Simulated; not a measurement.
## Cs3Bi2Br9: experiment and calculation

**Measured values to compare with.**

“Pressure induced emergence of visible luminescence in Cs3Bi2Br9: Effect of structural distortion in optical behaviour”, 2020, arxiv:2009.01478 reports, for a powder of Cs3Bi2Br9 at 300 K: lattice constant a 7.9689 ± 0.0002 Å; lattice constant c 9.8577 ± 0.0006 Å; band gap 2.5 eV (optical).

How close the calculation comes is told below.

These are results of DFT PBE, scalar-relativistic, plane waves, PAW, not measurements.

Plane waves to 420 eV, a k mesh through Γ of 3×3×4 on the computed 14-atom cell and Gaussian smearing (0.02 eV); no spin polarisation.

Relaxed structure, symmetry kept:

```cif
data_structure
_symmetry_space_group_name_H-M 'P 1'
_symmetry_Int_Tables_number 1
_cell_length_a 8.2071
_cell_length_b 8.2071
_cell_length_c 10.1183
_cell_angle_alpha 90.000
_cell_angle_beta 90.000
_cell_angle_gamma 120.000
_cell_volume 590.23
loop_
_atom_site_label
_atom_site_type_symbol
_atom_site_fract_x
_atom_site_fract_y
_atom_site_fract_z
_atom_site_occupancy
Cs1 Cs 0.66667 0.33333 0.66074 1
Cs2 Cs 0.33333 0.66667 0.33926 1
Cs3 Cs 0.00000 0.00000 0.00000 1
Bi1 Bi 0.66667 0.33333 0.18539 1
Bi2 Bi 0.33333 0.66667 0.81461 1
Br1 Br 0.50000 0.50000 0.00000 1
Br2 Br 0.50000 0.00000 0.00000 1
Br3 Br 0.00000 0.50000 0.00000 1
Br4 Br 0.34025 0.17013 0.33343 1
Br5 Br 0.82987 0.17013 0.33343 1
Br6 Br 0.82987 0.65975 0.33343 1
Br7 Br 0.17013 0.34025 0.66657 1
Br8 Br 0.17013 0.82987 0.66657 1
Br9 Br 0.65975 0.82987 0.66657 1
```

```json
{"Space group": "P-3m1 (No. 164)", "Volume per atom": "284.5 bohr³", "Formation energy from the elements' standard states (Br, Hg as crystals; uncorrected)": "-1.273 eV/atom", "Kohn–Sham band gap": "2.61 eV", "Löwdin character of the top 1 eV of the valence band": "Br 4p 97 %", "Löwdin character of the lowest 1 eV of the conduction band": "Bi 6p 62 %, Br 4p 29 %"}
```

Spin-orbit coupling is left out, which matters for the bands of heavy elements.

A measured lattice constant a of Cs3Bi2Br9 is 7.9689 Å (300 K; powder; the paper above); the calculated 8.207 Å misses it by +3.0 %. A measured lattice constant c of Cs3Bi2Br9 is 9.8577 Å (300 K; powder; the paper above); the calculated 10.118 Å misses it by +2.6 %. The calculation is for 0 K without zero-point motion. Measured band gap of Cs3Bi2Br9: 2.5 eV (optical; 300 K; powder; the paper above). This calculation gives 2.61 eV (+0.11 eV). 2 values of this kind are on record (2.5 to 2.6 eV); this one was drawn at random among those near their median. Kohn–Sham gaps of semilocal functionals fall short of measured ones as a rule; spin-orbit coupling, left out here, would usually lower the calculated gap of a compound with heavy elements.

A gap measured on a powder or ceramic can differ from the single crystal's.

Cost: 1 run of about 5.5 core-minutes, on Arm Neoverse V1 (shared hosts).